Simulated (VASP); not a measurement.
# Settings for Bi: energy difference of two geometries

Bi, Im-3m (no. 229), 1 atom in the cell. PBE, energy difference of two geometries; PAW potentials Bi_d (PBE set). VASP 6.6.1.

Wanted: energy difference within 2.5 meV/atom.

Second geometry: volume scaled by 0.94.

The series start from Plane-wave cutoff (eV): 320; Smearing width (eV): 0.1; k-point mesh: 13 × 13 × 13; Precision mode (PREC): Accurate; Aspherical gradient terms in the spheres (LASPH): yes; Electronic threshold (eV): 1e-6. Each series keeps the choices made before it, and each single choice may use up half of a tolerance. Times cover all steps of a run.

## Plane-wave cutoff (eV)

| Plane-wave cutoff (eV) | Energy difference (meV/atom) | Time (s) |
|---|---|---|
| 200 | 24.9 | 4.3 |
| 240 | 36.0 | 7.7 |
| 280 | 35.8 | 8.3 |
| 320 | 35.7 | 11 |
| 370 | 35.7 | 10 |
| 430 | 35.8 | 13 |
| 510 | 35.8 | 24 |
| 610 (reference) | 35.8 | 23 |

Chosen: 240, the loosest value from which every tighter one stays within half of the tolerance.

## Smearing width (eV)

| Smearing width (eV) | Energy difference (meV/atom) | Time (s) |
|---|---|---|
| 0.4 | 34.2 | 9.9 |
| 0.3 | 35.0 | 10 |
| 0.2 | 35.9 | 8.4 |
| 0.15 | 36.2 | 9.1 |
| 0.1 | 36.0 | 7.7 |
| 0.05 (reference) | 35.8 | 7.8 |

Chosen: 0.3.

These runs use the 13 × 13 × 13 mesh, and narrower widths need denser meshes.

The looser choice saves no time here (10 s against 7.8 s for 0.05).

## k-point mesh

| k-point mesh | Energy difference (meV/atom) | Time (s) |
|---|---|---|
| 4 × 4 × 4 | 52.8 | 3.0 |
| 5 × 5 × 5 | 30.9 | 2.9 |
| 7 × 7 × 7 | 45.5 | 3.4 |
| 9 × 9 × 9 | 31.9 | 4.8 |
| 11 × 11 × 11 | 33.1 | 6.9 |
| 13 × 13 × 13 | 35.0 | 10 |
| 15 × 15 × 15 | 30.5 | 11 |
| 18 × 18 × 18 | 32.3 | 16 |
| 22 × 22 × 22 (reference) | 31.0 | 22 |

Chosen: 22 × 22 × 22; the next looser run is off by more than half of the tolerance, so convergence isn't shown beyond this value.

## Precision mode (PREC)

| Precision mode (PREC) | Energy difference (meV/atom) | Time (s) |
|---|---|---|
| SingleN | 42.2 | 11 |
| Normal | 31.4 | 11 |
| Accurate (reference) | 31.0 | 22 |

Chosen: Normal.

## Aspherical gradient terms in the spheres (LASPH)

| Aspherical gradient terms in the spheres (LASPH) | Energy difference (meV/atom) | Time (s) |
|---|---|---|
| yes | 31.4 | 11 |
| no | 31.4 | 9.0 |

Chosen: yes; no other choice that stays within half of the tolerance saves 30 % of the time.

## Electronic threshold (eV)

| Electronic threshold (eV) | Energy difference (meV/atom) | Time (s) |
|---|---|---|
| 0.001 | 31.3 | 8.9 |
| 0.0001 | 31.4 | 9.2 |
| 1e-5 | 31.4 | 9.1 |
| 1e-6 | 31.4 | 11 |
| 1e-7 | 31.4 | 11 |
| 1e-8 (reference) | 31.4 | 16 |

Chosen: 0.001.

## All choices together

| Input | Energy difference (meV/atom) | Time (s) |
|---|---|---|
| the program's defaults (naive) | 33.3 | 1.6 |
| chosen settings | 31.3 | 8.9 |
| reference settings throughout | 31.2 | 95 |

The chosen settings stay within the tolerance of the reference run, but the reference itself isn't shown to be converged in: k-point mesh.

The naive input against the chosen one: 5 × 5 × 5 k points instead of 22 × 22 × 22; ISMEAR left to the program instead of 1; SIGMA left to the program instead of 0.3; PREC left to the program instead of Normal; LASPH left to the program instead of yes; LREAL left to the program instead of no; ALGO left to the program instead of Normal; EDIFF left to the program instead of 0.001; NELM left to the program instead of 120.

## The input

INCAR:
```
GGA      = PE             # functional
ISMEAR   = 1              # smearing method
SIGMA    = 0.3            # smearing width, eV
LWAVE    = False          # write WAVECAR
LCHARG   = False          # write CHGCAR
ISIF     = 2              # what is computed and relaxed
PREC     = Normal         # precision mode
LASPH    = True           # aspherical terms in the spheres
LREAL    = False          # projectors in reciprocal space
ALGO     = Normal         # electronic algorithm
EDIFF    = 0.001          # SCF threshold, eV
NELM     = 120            # most SCF steps
GGA_COMPAT= False        
ENCUT    = 240            # plane-wave cutoff, eV
```

KPOINTS:
```
Automatic mesh
0
Gamma
  22 22 22
  0 0 0
```

POSCAR.step1:
```
Bi
1.0
   -1.9814305318      1.9814305318      1.9814305318
    1.9814305318     -1.9814305318      1.9814305318
    1.9814305318      1.9814305318     -1.9814305318
Bi
1
Direct
    0.0000000000      0.0000000000      0.0000000000
```

POSCAR.step2:
```
Bi
1.0
   -1.9409818243      1.9409818243      1.9409818243
    1.9409818243     -1.9409818243      1.9409818243
    1.9409818243      1.9409818243     -1.9409818243
Bi
1
Direct
    0.0000000000      0.0000000000      0.0000000000
```

Commands (each step's output is kept before the next begins):
```
cat potpaw_PBE.64/Bi_d/POTCAR > POTCAR
cp POSCAR.step1 POSCAR
mpirun -np 1 vasp_std > vasp.out
cp POSCAR.step2 POSCAR
mpirun -np 1 vasp_std > vasp.out
```

The naive input happens to agree within the tolerance here, in 1.6 s.

The chosen input took VASP 6.6.1 8.9 s on 1 core (Intel Xeon 6975P-C (Granite Rapids)), a shared host.
